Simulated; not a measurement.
**TlBiS₂**

```
CELL_PARAMETERS angstrom
2.05205 1.18475 7.29067
-2.05205 1.18475 7.29067
0.00000 -2.36950 7.29067
ATOMIC_POSITIONS crystal
Tl 0.50000 0.50000 0.50000
Bi 0.00000 0.00000 0.00000
S 0.26240 0.26240 0.26240
S 0.73760 0.73760 0.73760
```

Atom numbers follow the list: Tl1, Bi2, S3, S4.

The structure is an experimental refinement, used without relaxation.

No spin–orbit coupling, which matters for the heavy atoms here.

Methods: DFT, PBEsol, all-electron LAPW, scalar-relativistic; DFT, PBEsol, PAW with the program's default frozen-core files, scalar-relativistic; DFT, PBEsol, all-electron PAW with datasets made for the crystal, scalar-relativistic.

For LAPW: a Γ-centred 8×8×8 k mesh, Fermi–Dirac smearing of 0.03 eV, basis error target 1 meV/atom, no spin polarisation. PAW takes a cutoff of 420 eV at this cell (files made with PBE, cores remade for this functional). The crystal-made all-electron datasets (AE datasets) take a cutoff of 260 eV at this cell. The runs share mesh, smearing and spin set-up. Values come from LAPW unless marked.

Spin–orbit coupling is left out, which moves gradients at and beside heavy atoms by some per cent and at worst by a factor of two.

| Item | Value |
| --- | --- |
| Largest force | 0.077 eV/Å on S3 |
| Bader charges (from the PAW run) | Tl1 +0.56, Bi2 +1.24, S3 -0.90 e |
| Band gap | 0.25 eV, direct at Γ (so small a gap may close at points that the mesh and path miss) |
| Field gradients Vzz (crystal-made datasets) | Tl1 -7.45 (η = 0.00), Bi2 1.76 (η = 0.00), S3 -0.53 (η = 0.00) in 10²¹ V/m² |
| Löwdin charges (with 0.11 e of the cell spilling out of the atomic basis, so their sizes and signs hang on that basis) | Tl1 0.09, Bi2 0.79, S3 -0.38 e |
| Volume per atom | 26.59 Å³ |

Question: Give the computed value. Stress xx, yy, zz (compression positive).

Answer: -0.61, -0.61, -0.56 GPa.

Question: Pressure at this cell: what does the calculation give?

Answer: -0.59 GPa.

Run times: 3 timed runs behind this (inputs of 4 atoms) needed 37 s to 2 min of wall time each, on one thread of Arm Neoverse V2. Launch command: `dft run input.yaml --threads 1 --pin off --max-ram 4096MiB --backend cpu --events-out ev --progress --plain --runs-dir out`. The hosts were shared, and the program was a development build.
